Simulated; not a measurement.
# NaNiO2: the effect of functional

Crystal: NaNiO2.

```
CELL_PARAMETERS angstrom
2.66500 -1.43000 0.00000
2.66500 1.43000 0.00000
-1.95766 0.00000 5.23600
ATOMIC_POSITIONS crystal
Ni 0.00000 0.00000 0.00000
Na 0.50000 0.50000 0.50000
O 0.72200 0.72200 0.20500
O 0.27800 0.27800 0.79500
```

Alike in all runs:

```yaml
Program: an electronic-structure code
Potentials_or_basis: built-in PAW
k_mesh: 6 × 6 × 3
Occupations: fermi-dirac, width 0.05 eV
Spin: collinear spin, ferromagnetic start
Starting_moments: "[1.0, 0.0, 0.0, 0.0] μB"
```

| functional | cutoff | pressure (GPa) | largest force (eV/Å) |
| --- | --- | --- | --- |
| LDA | 420 eV (not typed: the program's choice for these potentials) | ? | ? |
| PBEsol | 420 eV (not typed: the program's choice for these potentials) | -6.8 | 1.24 |
| r2SCAN | 500 eV (not typed: the program's choice for these potentials) | -6.4 | 1.11 |
| HSE06 | 420 eV (not typed: the program's choice for these potentials) | -7.4 | 1.40 |
| PBE0 | 420 eV (not typed: the program's choice for these potentials) | -7.6 | 1.41 |
| r2SCAN0 | 500 eV (not typed: the program's choice for these potentials) | -10.0 | 1.42 |

Problem. What does the run with functional LDA give?

Solution. Pressure -13.2 GPa; largest force 1.44 eV/Å.

Caveats: all runs use coarse meshes; a cell with one magnetic atom can't hold antiferromagnetic order, which such compounds often take; the PAW data sets come from PBE, with cores solved anew for the run's functional, which leaves a small shift of forces and pressure; forces of over 1 eV/Å show positions far from the minimum, so gaps and moduli don't describe the material at rest; the magnetic or orbital state may not be the lowest (some runs); the thresholds are loose for stress (some runs).

Wall time of the runs with 4 atoms in the input: PBEsol band structure, 7.8 s; LDA band structure, 9.9 s; r2SCAN band structure, 19 s; PBE0 single point, 81 s; r2SCAN0 single point, 2.3 min; HSE06 band structure, 6 min. They ran on 2 threads of Arm Neoverse V2. Launch command: `dft run input.yaml --threads 2 --pin off --max-ram 5632MiB --backend cpu --events-out ev --progress --plain --runs-dir out`. This isn't a like-for-like benchmark. The hosts were shared, and the program was a development build.
